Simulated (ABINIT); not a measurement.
# B2Ru (Pmmn) in ABINIT: reference runs, part 2 of 2

ABINIT 10.8.3 (patched build).

## 3. Single point, PBEsol (atoms moved at random, drawn with an rms of 0.05 Å)

Contents of run.abi:

```
# Pseudopotentials
pp_dirpath "./"
pseudos "Ru.GGA_PBE-JTH.xml, B.GGA_PBE-JTH.xml"

# Structure
acell 3*1.0 Angstrom
rprim
     2.8650000000     0.0000000000     0.0000000000
     0.0000000000     4.6450000000     0.0000000000
     0.0000000000     0.0000000000     4.0450000000
ntypat 2
znucl 44 5
natom 6
typat 1 1 2 2 2 2
xred
     0.4927550000     0.4913380000     0.1507220000
     0.0156610000    -0.0098280000     0.8496320000
     0.4902950000     0.6919870000     0.6417960000
     0.4955650000     0.3128420000     0.6402620000
     0.0060810000     0.1931740000     0.3505910000
    -0.0047390000     0.8187130000     0.3711250000
chkprim 0
chksymtnons 0
tolsym 1.0e-6

# Plane-wave basis
ecut 408.170794 eV
pawecutdg 30.0
pawxcdev 0

# k points
kptopt 1
ngkpt 9 6 7
nshiftk 1
shiftk 0.0 0.0 0.0

# Exchange and correlation
ixc -116133

# Bands and occupations
nband 27
occopt 3
tsmear 0.00183747

# SCF cycle
nstep 100
tolvrs 1.0e-9

# Output
iomode 3
prtwf 0
prteig 0
prtebands 0
enunit 1
prtden 1
prtvha 1
prtvclmb 1
prtpot 1
```

Potentials or basis: JTH PAW PBE v2.0.

The run is started by

```
$ abinit run.abi > log 2>&1
```

run.abo:

```text
.Version 10.8.3 of ABINIT
 Symmetries : space group P1 (#  1); Bravais aP (primitive triclinic)
================================================================================
 Values of the parameters that define the memory need of the present run
     intxc =       0    ionmov =       0      iscf =      17    lmnmax =      18
     lnmax =       6     mgfft =      32  mpssoang =       3    mqgrid =    3001
     natom =       6  nloc_mem =       2    nspden =       1   nspinor =       1
    nsppol =       1      nsym =       1    n1xccc =       1    ntypat =       2
    occopt =       3   xclevel =       2
       mpw =        1026          nfft =       19200          nkpt =         190
 PAW method is used; the additional fine FFT grid is defined by:
   mgfftf=        45    nfftf =     54000
================================================================================
================================================================================

--------------------------------------------------------------------------------
------------- Echo of variables that govern the present computation ------------
--------------------------------------------------------------------------------
 -outvars: echo values of preprocessed input variables --------
            acell      1.8897261259E+00  1.8897261259E+00  1.8897261259E+00 Bohr
              amu      1.01070000E+02  1.08110000E+01
          chkprim           0
      chksymtnons           0
             ecut      1.50000000E+01 Hartree
           enunit           1
                       outvar_i_n : Printing only first  50 k-points.
              ixc     -116133
                       outvar_i_n : Printing only first  50 k-points.
         kptrlatt        9    0    0      0    6    0      0    0    7
          kptrlen      4.87265882E+01
            natom           6
            nband          27
            ngfft          20      32      30
          ngfftdg          30      45      40
             nkpt         190
            nstep         100
             nsym           1
           ntypat           2
                       prtocc : prtvol=0, do not print more k-points.
           occopt           3
        pawecutdg      3.00000000E+01 Hartree
         pawxcdev           0
        prtebands           0
           prteig           0
           prtpot           1
         prtvclmb           1
           prtvha           1
            prtwf           0
[... 227 lines left out ...]
local_psp           : -1.24833108015876E+02
PAW spherical_terms :  1.40238095940345E+01
internal            : -2.02847667667165E+02
'-kT*entropy'       : -4.18283485847265E-04
total_energy        : -2.02848085950651E+02
total_energy_eV     : -5.51977761606111E+03
...

--- !EnergyTermsDC
iteration_state     : {dtset: 1, }
comment             : '"Double-counting" decomposition of free energy'
band_energy         : -1.66265621060187E+01
Ewald energy        : -1.60159314833553E+02
psp_core            :  9.82293676896231E+00
xc_dc               : -3.71468757073348E+01
PAW spherical_terms :  1.26214986167353E+00
internal            : -2.02847666016270E+02
'-kT*entropy'       : -4.18283485847265E-04
total_energy_dc     : -2.02848084299756E+02
total_energy_dc_eV  : -5.51977757113798E+03
...

--- !EnergyTermsWithPAWCore
iteration_state     : {dtset: 1, }
comment             : 'Components of total free energy, including PAW core contributions'
Total energy        : -9.15660517381451E+03
Total energy DC     : -9.15660517216362E+03
Total energy (eV)   : -2.49163920086615E+05
Total energy DC (eV): -2.49163920041692E+05
...

 Cartesian components of stress tensor (hartree/bohr^3)
  sigma(1 1)=  2.07985390E-04  sigma(3 2)= -4.91739820E-05
  sigma(2 2)=  1.00891477E-05  sigma(3 1)=  4.94224808E-05
  sigma(3 3)=  7.84601178E-05  sigma(2 1)=  1.50245652E-06

-Cartesian components of stress tensor (GPa)         [Pressure= -2.9081E+00 GPa]
- sigma(1 1)=  6.11914145E+00  sigma(3 2)= -1.44674850E+00
- sigma(2 2)=  2.96832974E-01  sigma(3 1)=  1.45405959E+00
- sigma(3 3)=  2.30837636E+00  sigma(2 1)=  4.42037970E-02

== END DATASET(S) ==============================================================
================================================================================

 -outvars: echo values of variables after computation  --------
            acell      1.8897261259E+00  1.8897261259E+00  1.8897261259E+00 Bohr
           etotal     -2.0284808430E+02
            fcart      1.7363211896E-03  1.8223105308E-02  7.7461999648E-03
                      -1.0773145073E-02  2.3352412258E-02 -1.0775349716E-03
                       9.0899433819E-03  2.3070654905E-03 -8.3398711266E-03
                       4.9281490452E-03 -1.8668325454E-02 -1.8933259132E-03
                      -5.2127062272E-03  4.8905758387E-03  1.8559211102E-02
                       2.3143768361E-04 -3.0104833441E-02 -1.4994679056E-02
            rprim      2.8650000000E+00  0.0000000000E+00  0.0000000000E+00
                       0.0000000000E+00  4.6450000000E+00  0.0000000000E+00
                       0.0000000000E+00  0.0000000000E+00  4.0450000000E+00
           strten      2.0798539049E-04  1.0089147713E-05  7.8460117810E-05
                      -4.9173981963E-05  4.9422480830E-05  1.5024565206E-06
           xangst      1.4117430750E+00  2.2822650100E+00  6.0967049000E-01
                       4.4868765000E-02 -4.5651060000E-02  3.4367614400E+00
                       1.4046951750E+00  3.2142796150E+00  2.5960648200E+00
                       1.4197937250E+00  1.4531510900E+00  2.5898597900E+00
                       1.7422065000E-02  8.9729323000E-01  1.4181405950E+00
                      -1.3577235000E-02  3.8029218850E+00  1.5012006250E+00
             xred      4.9275500000E-01  4.9133800000E-01  1.5072200000E-01
                       1.5661000000E-02 -9.8280000000E-03  8.4963200000E-01
                       4.9029500000E-01  6.9198700000E-01  6.4179600000E-01
                       4.9556500000E-01  3.1284200000E-01  6.4026200000E-01
                       6.0810000000E-03  1.9317400000E-01  3.5059100000E-01
                      -4.7390000000E-03  8.1871300000E-01  3.7112500000E-01
 Calculation completed.
```

Results:

- Free energy: -5519.7776 eV
- Pressure: -2.9 GPa
- Largest force: 1.729 eV/Å
- Band gap on the k mesh: none (metal or under the smearing width)

Forces on the atoms (eV/Å):
```
Ru   0.089  0.937  0.398
Ru  -0.554  1.201 -0.055
B    0.467  0.119 -0.429
B    0.253 -0.960 -0.097
B   -0.268  0.251  0.954
B    0.012 -1.548 -0.771
```

Stress tensor (GPa, compression positive):
```
-6.12 -0.04 -1.45
-0.04 -0.30  1.45
-1.45  1.45 -2.31
```

Caveat: the PAW data sets were made with another functional, which shifts forces and pressure a little; the atomic spheres overlap.
